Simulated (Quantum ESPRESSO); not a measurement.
# CuAu (R-3m) in Quantum ESPRESSO: reference runs

Reference runs on CuAu: the cell as given and a disturbed copy.

Everything below comes from runs of Quantum ESPRESSO 7.5. Logs are shortened: lines on timing, memory, paths and dates and some standing lists are left out, and cuts for length are marked.

### 1 Starting point

The structure is trigonal, space group R-3m (No. 166). Conventional cell: a = 2.886 Å, b = 2.886 Å, c = 12.769 Å, α = 90.00°, β = 90.00°, γ = 120.00°. Au (site symmetry -3m) has 6 Cu at 2.70 Å and 6 Au at 2.89 Å as nearest neighbours. Cu (site symmetry -3m) is surrounded by 6 Au at 2.70 Å and 6 Cu at 2.89 Å.

The cell comes from a database or a generator and needn't be the stable form of this composition.

### 2 Single point, PBEsol

pw.in

```
&CONTROL
  calculation = 'scf'
  prefix = 'pwscf'
  outdir = './tmp'
  pseudo_dir = './pseudo'
  tprnfor = .true.
  tstress = .true.
  disk_io = 'low'
/
&SYSTEM
  ibrav = 0
  celldm(1) = 8
  nat = 2
  ntyp = 2
  ecutwfc = 56
  ecutrho = 448
  nbnd = 22
  occupations = 'smearing'
  smearing = 'fd'
  degauss = 0.00367493
/
&ELECTRONS
  conv_thr = 4d-10
  electron_maxstep = 120
  mixing_beta = 0.5
/
ATOMIC_SPECIES
Au   196.9666 au_pbesol_v1.uspp.F.UPF
Cu    63.5460 cu_pbesol_v1.2.uspp.F.UPF
CELL_PARAMETERS alat
  0.3408727780996   0.1968029901973   1.0053746347176
 -0.3408727780996   0.1968029901973   1.0053746347176
  0.0000000000000  -0.3936059803947   1.0053746347176
ATOMIC_POSITIONS crystal
Au     0.0000000000    0.0000000000    0.0000000000
Cu     0.5000000000    0.5000000000    0.5000000000
K_POINTS automatic
11 11 11 0 0 0
```

pp_density.in

```
&INPUTPP
  prefix = 'pwscf'
  outdir = './tmp'
  filplot = 'density.dat'
  plot_num = 0
/
&PLOT
  nfile = 1
  filepp(1) = 'density.dat'
  iflag = 3
  output_format = 6
  fileout = 'density.cube'
/
```

pp_potential.in

```
&INPUTPP
  prefix = 'pwscf'
  outdir = './tmp'
  filplot = 'potential.dat'
  plot_num = 11
/
&PLOT
  nfile = 1
  filepp(1) = 'potential.dat'
  iflag = 3
  output_format = 6
  fileout = 'potential.cube'
/
```

Potentials or basis: GBRV 1.5 PBEsol.

Started as:

```console
OMP_NUM_THREADS=1 mpirun -n 2 pw.x -nk 2 -in pw.in > pw.out
OMP_NUM_THREADS=1 mpirun -n 1 pp.x -in pp_density.in > pp_density.out
OMP_NUM_THREADS=1 mpirun -n 1 pp.x -in pp_potential.in > pp_potential.out
```

pw.out:

```text
This program is part of the open-source Quantum ESPRESSO suite
     for quantum simulation of materials; please cite
         "P. Giannozzi et al., J. Phys.:Condens. Matter 21 395502 (2009);
         "P. Giannozzi et al., J. Phys.:Condens. Matter 29 465901 (2017);
         "P. Giannozzi et al., J. Chem. Phys. 152 154105 (2020);
     in publications or presentations arising from this work. More details at

     Message from routine setup:
     using ibrav=0 with symmetry is DISCOURAGED, use correct ibrav instead

     K-points division:     npool     =       2
     Subspace diagonalization in iterative solution of the eigenvalue problem:
     a serial algorithm will be used

     G-vector sticks info
     --------------------
     sticks:   dense  smooth     PW     G-vecs:    dense   smooth      PW
     Sum        1593     787    261                33121    11679    2267

     Using Slab Decomposition

     bravais-lattice index     =            0
     lattice parameter (alat)  =       8.0000  a.u.
     unit-cell volume          =     207.1921 (a.u.)^3
     number of atoms/cell      =            2
     number of atomic types    =            2
     number of electrons       =        30.00
     number of Kohn-Sham states=           22
     kinetic-energy cutoff     =      56.0000  Ry
     charge density cutoff     =     448.0000  Ry
     scf convergence threshold =      4.0E-10
     mixing beta               =       0.5000
     number of iterations used =            8  plain     mixing
     Exchange-correlation= SLA  PW   PSX  PSC
                           (   1   4  10   8   0   0   0)

     celldm(1)=   8.000000  celldm(2)=   0.000000  celldm(3)=   0.000000
     celldm(4)=   0.000000  celldm(5)=   0.000000  celldm(6)=   0.000000

     crystal axes: (cart. coord. in units of alat)
               a(1) = (   0.340873   0.196803   1.005375 )
               a(2) = (  -0.340873   0.196803   1.005375 )
               a(3) = (   0.000000  -0.393606   1.005375 )

     reciprocal axes: (cart. coord. in units 2 pi/alat)
               b(1) = (  1.466823  0.846871  0.331551 )
               b(2) = ( -1.466823  0.846871  0.331551 )
               b(3) = (  0.000000 -1.693741  0.331551 )

     PseudoPot. # 1 for Au read from file:
     au_pbesol_v1.uspp.F.UPF
     Pseudo is Ultrasoft + core correction, Zval = 11.0
     Generated by new atomic code, or converted to UPF format
     Using radial grid of  985 points,  7 beta functions with:
                l(1) =   0
                l(2) =   0
                l(3) =   1
                l(4) =   1
                l(5) =   2
                l(6) =   2
                l(7) =   3
     Q(r) pseudized with  6 coefficients,  rinner =    1.900   1.900   1.900
                                                       1.900   1.900   1.900
                                                       1.900

     PseudoPot. # 2 for Cu read from file:
     cu_pbesol_v1.2.uspp.F.UPF
     Pseudo is Ultrasoft + core correction, Zval = 19.0
     Generated by new atomic code, or converted to UPF format
     Using radial grid of  867 points,  6 beta functions with:
                l(1) =   0
                l(2) =   0
                l(3) =   1
                l(4) =   1
                l(5) =   2
                l(6) =   2
     Q(r) pseudized with  8 coefficients,  rinner =    1.150   1.150   1.150
                                                       1.150   1.150

     atomic species   valence    mass     pseudopotential
     Au               11.00   196.96660     Au( 1.00)
     Cu               19.00    63.54600     Cu( 1.00)

     12 Sym. Ops., with inversion, found

   Cartesian axes

     site n.     atom                  positions (alat units)
         1        Au     tau(   1) = (   0.0000000   0.0000000   0.0000000  )
         2        Cu     tau(   2) = (   0.0000000  -0.0000000   1.5080620  )

     number of k points=   146  Fermi-Dirac smearing, width (Ry)=  0.0037

     Number of k-points >= 100: set verbosity='high' to print them.

     Dense  grid:    33121 G-vectors     FFT dimensions: (  60,  60,  60)

     Smooth grid:    11679 G-vectors     FFT dimensions: (  45,  45,  45)

     Check: negative core charge=   -0.000002

     Initial potential from superposition of free atoms

     starting charge      28.9999, renormalised to      30.0000
     Starting wfcs are   22 randomized atomic wfcs

     Self-consistent Calculation

     iteration #  1     ecut=    56.00 Ry     beta= 0.50
     Davidson diagonalization with overlap
     ethr =  1.00E-02,  avg # of iterations =  5.4

     total energy              =    -517.45446287 Ry
     estimated scf accuracy    <       1.79914346 Ry

     iteration #  2     ecut=    56.00 Ry     beta= 0.50
     Davidson diagonalization with overlap
     ethr =  6.00E-03,  avg # of iterations =  2.0

     total energy              =    -517.94617846 Ry
     estimated scf accuracy    <       1.46783197 Ry

     iteration #  3     ecut=    56.00 Ry     beta= 0.50
     Davidson diagonalization with overlap
     ethr =  4.89E-03,  avg # of iterations =  1.5

     total energy              =    -518.19827056 Ry
     estimated scf accuracy    <       0.50409693 Ry

     iteration #  4     ecut=    56.00 Ry     beta= 0.50
     Davidson diagonalization with overlap
     ethr =  1.68E-03,  avg # of iterations =  2.0

     total energy              =    -518.25323308 Ry
     estimated scf accuracy    <       0.01597186 Ry

     iteration #  5     ecut=    56.00 Ry     beta= 0.50
     Davidson diagonalization with overlap
     ethr =  5.32E-05,  avg # of iterations =  3.4

     total energy              =    -518.25644136 Ry
     estimated scf accuracy    <       0.00244099 Ry

     iteration #  6     ecut=    56.00 Ry     beta= 0.50
     Davidson diagonalization with overlap
     ethr =  8.14E-06,  avg # of iterations =  3.7

     total energy              =    -518.25692436 Ry
     estimated scf accuracy    <       0.00065838 Ry

     iteration #  7     ecut=    56.00 Ry     beta= 0.50
     Davidson diagonalization with overlap
     ethr =  2.19E-06,  avg # of iterations =  3.2

     total energy              =    -518.25699955 Ry
     estimated scf accuracy    <       0.00001127 Ry

     iteration #  8     ecut=    56.00 Ry     beta= 0.50
     Davidson diagonalization with overlap
     ethr =  3.76E-08,  avg # of iterations =  4.8

     total energy              =    -518.25700932 Ry
     estimated scf accuracy    <       0.00000586 Ry

     iteration #  9     ecut=    56.00 Ry     beta= 0.50
     Davidson diagonalization with overlap
     ethr =  1.95E-08,  avg # of iterations =  1.4

     total energy              =    -518.25700994 Ry
     estimated scf accuracy    <       0.00000022 Ry

     iteration # 10     ecut=    56.00 Ry     beta= 0.50
     Davidson diagonalization with overlap
     ethr =  7.27E-10,  avg # of iterations =  3.6

     total energy              =    -518.25701004 Ry
     estimated scf accuracy    <          2.7E-09 Ry

     iteration # 11     ecut=    56.00 Ry     beta= 0.50
     Davidson diagonalization with overlap
     ethr =  9.06E-12,  avg # of iterations =  3.9

     total energy              =    -518.25701004 Ry
     estimated scf accuracy    <          3.5E-09 Ry

     iteration # 12     ecut=    56.00 Ry     beta= 0.50
     Davidson diagonalization with overlap
     ethr =  9.06E-12,  avg # of iterations =  1.8

     total energy              =    -518.25701004 Ry
     estimated scf accuracy    <          1.3E-09 Ry

     iteration # 13     ecut=    56.00 Ry     beta= 0.50
     Davidson diagonalization with overlap
     ethr =  4.25E-12,  avg # of iterations =  1.0

     End of self-consistent calculation

     Number of k-points >= 100: set verbosity='high' to print the bands.

     the Fermi energy is    14.5200 ev

!    total energy              =    -518.25701004 Ry
     estimated scf accuracy    <          1.7E-11 Ry
     smearing contrib. (-TS)   =      -0.00059071 Ry
     internal energy E=F+TS    =    -518.25641933 Ry

     The total energy is F=E-TS. E is the sum of the following terms:
     one-electron contribution =    -312.95153923 Ry
     hartree contribution      =     180.27678375 Ry
     xc contribution           =    -100.32404178 Ry
     ewald contribution        =    -285.25762207 Ry

     convergence has been achieved in  13 iterations

     Forces acting on atoms (cartesian axes, Ry/au):

     atom    1 type  1   force =    -0.00000000    0.00000000    0.00000000
     atom    2 type  2   force =     0.00000000   -0.00000000   -0.00000000

     Total force =     0.000000     Total SCF correction =     0.000000

     Computing stress (Cartesian axis) and pressure

          total   stress  (Ry/bohr**3)                   (kbar)     P=      -83.70
  -0.00060394   0.00000000  -0.00000000          -88.84        0.00       -0.00
  -0.00000000  -0.00060394  -0.00000000           -0.00      -88.84       -0.00
  -0.00000000  -0.00000000  -0.00049902           -0.00       -0.00      -73.41

=------------------------------------------------------------------------------=
   JOB DONE.
=------------------------------------------------------------------------------=
```

It took 2.2 min on 2 MPI ranks of Arm Neoverse V1, shared host; peak memory 0.4 GiB.

What came out:

```yaml
Free_energy: -7051.2458 eV
Pressure: -8.4 GPa
Band_gap_on_the_k_mesh: none (metal or under the smearing width)
```

Spin-orbit coupling is left out, which matters for the levels of Au.

### 3 Single point, PBEsol (atoms moved at random, drawn with an rms of 0.05 Å)

pw.in

```
&CONTROL
  calculation = 'scf'
  prefix = 'pwscf'
  outdir = './tmp'
  pseudo_dir = './pseudo'
  tprnfor = .true.
  tstress = .true.
  disk_io = 'nowf'
/
&SYSTEM
  ibrav = 0
  nat = 2
  ntyp = 2
  ecutwfc = 56
  ecutrho = 448
  nbnd = 22
  occupations = 'smearing'
  smearing = 'fd'
  degauss = 0.00367493
/
&ELECTRONS
  conv_thr = 4d-10
  electron_maxstep = 120
  mixing_beta = 0.5
/
ATOMIC_SPECIES
Au   196.9666 au_pbesol_v1.uspp.F.UPF
Cu    63.5460 cu_pbesol_v1.2.uspp.F.UPF
CELL_PARAMETERS angstrom
   1.4430568479    0.8331492596    4.2561707609
  -1.4430568479    0.8331492596    4.2561707609
   0.0000000000   -1.6662985192    4.2561707609
ATOMIC_POSITIONS crystal
Au    -0.0017160000    0.0121310000   -0.0123220000
Cu     0.5007360000    0.5014260000    0.4999300000
K_POINTS automatic
11 11 11 0 0 0
```

Potentials or basis: GBRV 1.5 PBEsol.

Started as:

```console
OMP_NUM_THREADS=1 mpirun -n 2 pw.x -nk 2 -in pw.in > pw.out
```

pw.out:

```text
This program is part of the open-source Quantum ESPRESSO suite
     for quantum simulation of materials; please cite
         "P. Giannozzi et al., J. Phys.:Condens. Matter 21 395502 (2009);
         "P. Giannozzi et al., J. Phys.:Condens. Matter 29 465901 (2017);
         "P. Giannozzi et al., J. Chem. Phys. 152 154105 (2020);
     in publications or presentations arising from this work. More details at

     K-points division:     npool     =       2
     Subspace diagonalization in iterative solution of the eigenvalue problem:
     a serial algorithm will be used

     G-vector sticks info
     --------------------
     sticks:   dense  smooth     PW     G-vecs:    dense   smooth      PW
     Sum        1593     787    261                33121    11679    2267

     Using Slab Decomposition

     bravais-lattice index     =            0
     lattice parameter (alat)  =       8.6374  a.u.
     unit-cell volume          =     207.1921 (a.u.)^3
     number of atoms/cell      =            2
     number of atomic types    =            2
[... 134 lines left out ...]
     ethr =  3.92E-08,  avg # of iterations =  4.8
[... 32 lines left out ...]
     iteration # 13     ecut=    56.00 Ry     beta= 0.50
     Davidson diagonalization with overlap
     ethr =  4.96E-12,  avg # of iterations =  1.1

     End of self-consistent calculation

     Number of k-points >= 100: set verbosity='high' to print the bands.

     the Fermi energy is    14.5203 ev

!    total energy              =    -518.25686598 Ry
     estimated scf accuracy    <          3.1E-12 Ry
     smearing contrib. (-TS)   =      -0.00059033 Ry
     internal energy E=F+TS    =    -518.25627564 Ry

     The total energy is F=E-TS. E is the sum of the following terms:
     one-electron contribution =    -312.98019927 Ry
     hartree contribution      =     180.29104324 Ry
     xc contribution           =    -100.32432126 Ry
     ewald contribution        =    -285.24279835 Ry

     convergence has been achieved in  13 iterations

     Forces acting on atoms (cartesian axes, Ry/au):

     atom    1 type  1   force =     0.00136297   -0.00194746    0.00432948
     atom    2 type  2   force =    -0.00136297    0.00194746   -0.00432948

     Total force =     0.006985     Total SCF correction =     0.000002

     Computing stress (Cartesian axis) and pressure

          total   stress  (Ry/bohr**3)                   (kbar)     P=      -83.32
  -0.00060117  -0.00000071   0.00000324          -88.43       -0.10        0.48
  -0.00000071  -0.00060468  -0.00000158           -0.10      -88.95       -0.23
   0.00000324  -0.00000158  -0.00049333            0.48       -0.23      -72.57

=------------------------------------------------------------------------------=
   JOB DONE.
=------------------------------------------------------------------------------=
```

It took 9.3 min on 2 MPI ranks of Arm Neoverse V1, shared host; peak memory 0.66 GiB.

Results:

* Free energy: -7051.2439 eV
* Pressure: -8.3 GPa
* Largest force: 0.127 eV/Å
* Band gap on the k mesh: none (metal or under the smearing width)

Forces on the atoms (eV/Å):
```
Au   0.035 -0.050  0.111
Cu  -0.035  0.050 -0.111
```

Spin-orbit coupling is left out, which matters for the levels of Au.
